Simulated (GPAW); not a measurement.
Here is a GPAW 26.7.0 calculation.

Contents of run.py:

```python
from ase import Atoms
from ase.filters import FrechetCellFilter
from ase.io import write
from ase.optimize import BFGS
from gpaw import GPAW, PW

atoms = Atoms(['Zn'],
              cell=[[-1.59358157, 1.77661514, 1.74602158],
                    [1.50392065, -1.5066388, 1.38638431],
                    [1.54411154, 1.45716877, -1.47604523]],
              scaled_positions=[[0.0, 0.0, 0.0]],
              pbc=True)

calc = GPAW(mode=PW(600),
            xc='LDA',
            kpts={'size': (9, 11, 10), 'gamma': True},
            occupations={'name': 'fermi-dirac', 'width': 0.05},
            nbands=13,
            convergence={'density': 1e-05, 'energy': 1e-05},
            maxiter=150,
            txt='gpaw.txt')
atoms.calc = calc
opt = BFGS(FrechetCellFilter(atoms), trajectory='relax.traj', logfile='-')
done = opt.run(fmax=0.02, steps=40)
calc.write('gs.gpw')
write('result.traj', atoms)
print('Converged:', done)
print('Cell:', atoms.cell.cellpar().round(4))
print('Volume:', round(atoms.get_volume(), 4))
print(atoms.get_scaled_positions().round(5))
```

Potentials or basis: the program's PAW data sets (release 1.2.1) made for this functional, pw.

Command:

```console
$ OMP_NUM_THREADS=1 python run.py
```

Q: Estimate the space group after relaxing (to 0.05 Å).

A: Immm (No. 71).

Q: Estimate the band gap on the k mesh.

A: None (metal or under the smearing width).

Q: Estimate the relaxed cell.

A: a = 2.654 Å, b = 2.682 Å, c = 2.655 Å, α = 123.81°, β = 101.24°, γ = 104.66°.

Stress tensor (GPa, compression positive):
```
 0.06  0.08  0.08
 0.08  0.07 -0.03
 0.08 -0.03 -0.17
```

Caveat: the real-space grid changes only in steps as the cell moves.

Timing: the LDA cell relaxation behind this needed 16 min of wall time on one thread of Arm Neoverse V1. The host was shared, so the time is rough.
